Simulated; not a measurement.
Input file:

```yaml
crystal:
  lattice:
    - [0.0, 3.7379589014, 3.7379589014]
    - [3.7379589014, 0.0, 3.7379589014]
    - [3.7379589014, 3.7379589014, 0.0]
  atoms:
    - { symbol: Na, position: [0.5, 0.5, 0.5] }
    - { symbol: Na, position: [0.75, 0.75, 0.75] }
    - { symbol: Tl, position: [0.0, 0.0, 0.0] }
    - { symbol: Tl, position: [0.25, 0.25, 0.25] }
basis:
  ecutwfc: 420
kpoints:
  mp_grid: { grid: [10, 10, 10] }
  band_path:
    path:
      - [[0.0, 0.0, 0.0], [0.5, 0.0, 0.5], [0.625, 0.25, 0.625]]
      - [[0.375, 0.375, 0.75], [0.0, 0.0, 0.0], [0.5, 0.5, 0.5], [0.5, 0.25, 0.75], [0.5, 0.0, 0.5]]
    npoints: 14
hamiltonian:
  xc: pbesol
scf:
  occupations: { method: gaussian, width: 0.1 }
  n_extra_bands: 10
output:
  forces: true
  stress: true
  eigenvalues: true
  populations: true
  dos: { projected: true, de: 0.02, nscf_kmesh: { grid: [15, 15, 15] } }
  bader: true
  write_density: true
  write_potential: true
  elf: true
  volumetric_format: npy
```

Launched with
```bash
dft run input.yaml --threads 1 --pin off --max-ram 2560MiB --backend cpu --events-out ev --progress --plain --runs-dir out
```

Theory: DFT PBEsol, scalar-relativistic, plane waves, PAW.

Abridged output:

```
scf.n_extra_bands = 10 over 22 filled bands (N_el = 44.0): the run solves 32 bands
Pseudopotentials: kind: paw
Pseudopotential: Na, paw, valence charge 9, recommended cutoff 420 eV (normal)
Pseudopotential: Tl, paw, valence charge 13, recommended cutoff 420 eV (normal)
Functional definition: PBEsol
Crystal: 4 atoms, lattice volume = 104.456 Å³
Basis set: ecut = 420 eV, 2085 PW (Γ), exchange–correlation on 72×72×72 points (8 copies of the dense FFT grid, shifted against one another)
Bands: 32, of which v1, the nominal top of the filled ones, is band 22 counted from 1 (21 counted from 0)
Symmetry: 48 space group operations
Space group: Fd-3m (ITA 227), of the structure as read, at distance tolerance 4.7e-5 Å
k-points: 47 of 1000
Initial density: superposition of atomic densities (neutral atoms: chi_scale 0, normalization atom), corrected by the library's trained network
Initial wavefunctions: pseudopotential atomic-orbital guess
Functional: x = pbesol(κ = 0.804, μ = 0.12345679), c = pbesol(β = 0.046)
SCF iter   1: F=—  HF=-25543.628350 eV  |F-HF|=—  |Δ(HF+E_count)|=         —  Δρ=2.51e-3  dr2=5.18e-3  ethr=1.77e-3  ⟨swp⟩=6.4  Hψ=6466  notcnv=0  defer=62
SCF iter   2: F=—  HF=-25543.622420 eV  |F-HF|=—  |Δ(HF+E_count)|=   5.93e-3  Δρ=8.26e-4  dr2=1.01e-3  ethr=1.18e-5  ⟨swp⟩=2.0  Hψ=2730  notcnv=0  defer=74
SCF iter   3: F=—  HF=-25543.622182 eV  |F-HF|=—  |Δ(HF+E_count)|=   2.38e-4  Δρ=2.79e-4  dr2=2.00e-4  ethr=2.29e-6  ⟨swp⟩=2.9  Hψ=2752  notcnv=0  defer=74
SCF iter   4: F=—  HF=-25543.622140 eV  |F-HF|=—  |Δ(HF+E_count)|=   4.17e-5  Δρ=8.28e-5  dr2=1.19e-5  ethr=4.55e-7  ⟨swp⟩=2.1  Hψ=1984  notcnv=0  defer=74
SCF iter   5: F=—  HF=-25543.622154 eV  |F-HF|=—  |Δ(HF+E_count)|=   1.36e-5  Δρ=6.00e-5  dr2=3.24e-6  ethr=2.70e-8  ⟨swp⟩=2.0  Hψ=2387  notcnv=0  defer=74
SCF iter   6: F=—  HF=-25543.622152 eV  |F-HF|=—  |Δ(HF+E_count)|=   1.56e-6  Δρ=2.55e-5  dr2=5.09e-7  ethr=7.37e-9  ⟨swp⟩=2.0  Hψ=2283  notcnv=0  defer=74
SCF iter   7: F=-25543.622152 eV  HF=-25543.622152 eV  |F-HF|=3.71e-9  |Δ(HF+E_count)|=   1.18e-7  Δρ=4.31e-6  dr2=1.67e-8  ethr=2.27e-10  ⟨swp⟩=12.5  Hψ=10280  notcnv=0
SCF 1 converged in 7 iterations: F = -25543.622152 eV  dr2 = 1.67e-8
SCF converged after 7 iterations
Free energy (F): -25543.622152 eV
Harris-Foulkes:  -25543.622152 eV  (|F-HF|=3.71e-9)
Internal energy: -25543.616999 eV  (E = F + TS)
E sigma→0 (E₀):  -25543.619576 eV
Entropy (-TS):   -0.005153 eV (-1.288 meV/atom)
Fermi energy:    7.585643 eV
--- Per-component energies (eV) ---
  E_band       = -439.754532
  E_kinetic    = 910.563439
  E_local      = -4391.281015  (includes V_loc(G=0)·N_el)
  E_nonlocal   = 869.261058
  E_hartree    = 1591.707784
  E_xc         = -533.885734
  E_vxc        = -383.488427  (∫ρ·V_xc dr)
  E_paw        = -20543.634340  (= ΣΔE_a)
  E_vpaw       = -628.220411  (= ΣTr[D̂ρ^β])
  E_aug_tail   = 0.000036  (compensation charges beyond the density's cutoff)
  E_ewald      = -3446.534145
  E_core_change = 0.185918  (= ΣΔE_core)
  E_smearing   = -0.005153  (= −TS)
--- Forces (eV/Å), atoms counted from 1 ---
  atom   1  Na     0.00000000     0.00000000     0.00000000
  atom   2  Na     0.00000000     0.00000000     0.00000000
  atom   3  Tl     0.00000000     0.00000000     0.00000000
  atom   4  Tl     0.00000000     0.00000000     0.00000000
--- Stress (GPa, compression-positive) ---
        0.036619       0.000000       0.000000
        0.000000       0.036619       0.000000
        0.000000       0.000000       0.036619
  P = ⅓ Tr σ = 0.0366 GPa (0.366 kbar)
--- Band table (eV; the first three rows and the last of 47) ---
  k-point 0: bands = ["-45.1783", "-45.1693", "-17.2845", "-17.2845", "-17.2845", "-17.2451", "-17.2451", "-17.2451", "-4.2546", "-4.2546", "-4.2546", "-4.2213", "-4.2213", "-3.8600", "-3.8600", "-3.8600", "-3.7997", "-3.7997", "-1.3651", "4.7524", "8.4063", "8.4063", "8.4063", "9.2546", "9.2546", "9.2546", "9.7636", "12.3666", "12.3666", "12.3666", "13.4578", "13.4578"]
  k-point 1: bands = ["-45.1781", "-45.1694", "-17.2850", "-17.2850", "-17.2845", "-17.2452", "-17.2446", "-17.2446", "-4.2686", "-4.2686", "-4.2542", "-4.2029", "-4.2029", "-3.8682", "-3.8682", "-3.8654", "-3.7934", "-3.7934", "-1.2868", "4.4973", "7.8176", "8.1543", "8.1543", "9.3859", "9.5402", "9.5402", "10.7235", "12.0632", "12.0632", "12.2668", "14.0094", "14.0094"]
  k-point 2: bands = ["-45.1777", "-45.1699", "-17.2863", "-17.2863", "-17.2846", "-17.2456", "-17.2434", "-17.2434", "-4.2848", "-4.2848", "-4.2532", "-4.1765", "-4.1765", "-3.8824", "-3.8824", "-3.8797", "-3.7829", "-3.7829", "-1.0572", "3.8427", "7.0957", "7.7751", "7.7751", "9.9126", "9.9126", "10.0251", "11.5398", "11.8678", "11.8678", "12.7586", "15.0493", "15.0493"]
  k-point 46: bands = ["-45.1738", "-45.1738", "-17.2943", "-17.2943", "-17.2653", "-17.2653", "-17.2361", "-17.2361", "-4.3393", "-4.3393", "-4.1417", "-4.1417", "-4.0225", "-4.0225", "-3.9650", "-3.9650", "-3.7241", "-3.7241", "1.0315", "1.0315", "5.3004", "5.3004", "9.1471", "9.1471", "10.9688", "10.9688", "14.5179", "14.5179", "14.8899", "14.8899", "16.0095", "16.0095"]
--- Löwdin populations: 4 sites ---
  site symbol q [e]
     0     Na      8.3021
     1     Na      8.3021
     2     Tl     13.6678
     3     Tl     13.6678
  spilling = 0.001370 (of n_electrons = 44.000000)
--- Bader charges: 4 sites ---
  site symbol charge [e]  shift [e]
     0     Na      0.7362     0.0000
     1     Na      0.7362     0.0000
     2     Tl     -0.7362     0.0000
     3     Tl     -0.7362     0.0000
  estimated error of the sums over rays = 1.3e-4 e
```

Self-consistency was reached.

Time: 51 s on 1 thread of Arm Neoverse V1, with other jobs on the host, peak memory 0.47 GiB.

Spin-orbit coupling is left out, which matters for the bands of heavy elements.